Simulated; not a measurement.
Mn3Si:

```
Mn Si
1.0
     0.00000    2.86100    2.86100
     2.86100    0.00000    2.86100
     2.86100    2.86100    0.00000
Mn Si
3 1
Direct
  0.75000 0.75000 0.75000
  0.25000 0.25000 0.25000
  0.50000 0.50000 0.50000
  0.00000 0.00000 0.00000
```

Base run:

| Quantity | Value |
| --- | --- |
| Program | unnamed code |
| Functional | r2SCAN |
| Potentials or basis | all-electron LAPW, scalar-relativistic |
| Cutoff | 282 eV (chosen from the basis error) |
| Basis error allowed | 0.002 eV/atom |
| k mesh | 8 × 8 × 8 |
| Occupations | fermi-dirac, width 0.05 eV |
| Spin | collinear spin, ferromagnetic start |
| Starting moments | [4.0, 4.0, 4.0, 0.0] μB |

Its results: pressure -4.7 GPa; net moment 1.00 μB per cell; site moments Mn -0.45, -1.99, +3.33; Si +0.08 μB.

Task: The run is repeated on the same cell with these changes: functional from r2SCAN to LDA. What comes out?

Result: Pressure -23.3 GPa; net moment 1.04 μB per cell; site moments Mn -0.73, +2.44; Si +0.03 μB.

Caveats: the starting moments weren't kept.

Wall time of the runs with 4 atoms in the input: LDA band structure, 21 s; r2SCAN band structure, 4.4 min. They ran on 4 threads of AMD EPYC 7R13 (Zen 3). Each time covers all that its run computed. The hosts were shared, and the program was a development build.
